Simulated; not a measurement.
# TaRu: the effect of functional

The system is TaRu.

```xyz
2
Lattice="3.0932 0.0000 0.0000 0.0000 3.0932 0.0000 0.0000 0.0000 3.4336" Properties=species:S:1:pos:R:3 pbc="T T T"
Ta    1.5466    1.5466    1.7168
Ru    0.0000    0.0000    0.0000
```

The cell isn't the ideal one: volume scaled by 1.04.

Alike in all runs:

```yaml
Program: an electronic-structure code
Task: single point
Potentials_or_basis: all-electron LAPW, scalar-relativistic
Cutoff: 266 eV (chosen from the basis error)
Basis_error_allowed: 0.001 eV/atom
k_mesh: 9 × 9 × 8
Occupations: fermi-dirac, width 0.05 eV
Spin: no spin polarisation
```

**Question.** One run gave: pressure -14.0 GPa. Which functional did it use?
A. LDA
B. PBEsol
C. r2SCAN

**Answer.** B.

| functional | pressure (GPa) |
| --- | --- |
| LDA | -19.0 |
| PBEsol | -14.0 |
| r2SCAN | -10.6 |

The runs don't all hold the same shells in valence.

Timing: 3 timed runs behind this (inputs of 2 atoms) needed 31 to 35 s of wall time each, on one thread of AMD EPYC 7R43 (Zen 3). The hosts were shared with other jobs. The program was a development build.
